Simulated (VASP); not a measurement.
Set up this calculation in VASP 6.6.1, as the native input.

- Task: single point
- Functional: PBE
- Potentials or basis: VASP PAW PBE potentials, release 64 (Ta_pv, P)
- Cutoff: 520 eV
- k mesh: 8 × 8 × 8
- Occupations: gaussian, width 0.1 eV
- Spin: no spin polarisation
- Dipole correction: no
- Further INCAR settings: ALGO = Fast; EDIFF = 1e-06; NBANDS = 24

The structure of TaP lies in POSCAR:

```
TaP
1.0
   -1.6650000000      1.6650000000      5.6950000000
    1.6650000000     -1.6650000000      5.6950000000
    1.6650000000      1.6650000000     -5.6950000000
Ta P
2 2
Direct
    0.0000000000      0.0000000000      0.0000000000
    0.7500000000      0.2500000000      0.5000000000
    0.5000000000      0.5000000000      0.0000000000
    0.2500000000      0.7500000000      0.5000000000
```

Measurements of this composition are mostly on another form, of space group No. 109.

These files were run (other wordings do the same):

INCAR

```
SYSTEM = TaP
  PREC = Accurate
  ENCUT = 520
  EDIFF = 1E-6
  ISMEAR = 0
  SIGMA = 0.1
  LREAL = .False.
  LASPH = .True.
  NELM = 100
  ALGO = Fast
  ISIF = 2
  LWAVE = .False.
  LCHARG = .True.
  GGA = PE
  LELF = .True.
  LVHAR = .True.
  NBANDS = 24
```

KPOINTS

```
regular mesh
0
Gamma
  8 8 8
  0 0 0
```

Potentials or basis: VASP PAW PBE potentials, release 64 (Ta_pv, P).

Command:

```console
$ cat potpaw_PBE.64/Ta_pv/POTCAR potpaw_PBE.64/P/POTCAR > POTCAR
$ mpirun -np 1 vasp_std > vasp.out
```

Results of the run:

The pressure is 18.4 GPa. The band gap on the k mesh is none (metal or under the smearing width).

Caveat: so large a pressure means that the cell lies far from this level's equilibrium, or that cutoff or potentials fall short.

Wall time 110 s on 1 thread of Intel(R) Xeon(R) 6975P-C (Granite Rapids), with other jobs on the host, peak memory 0.36 GiB.
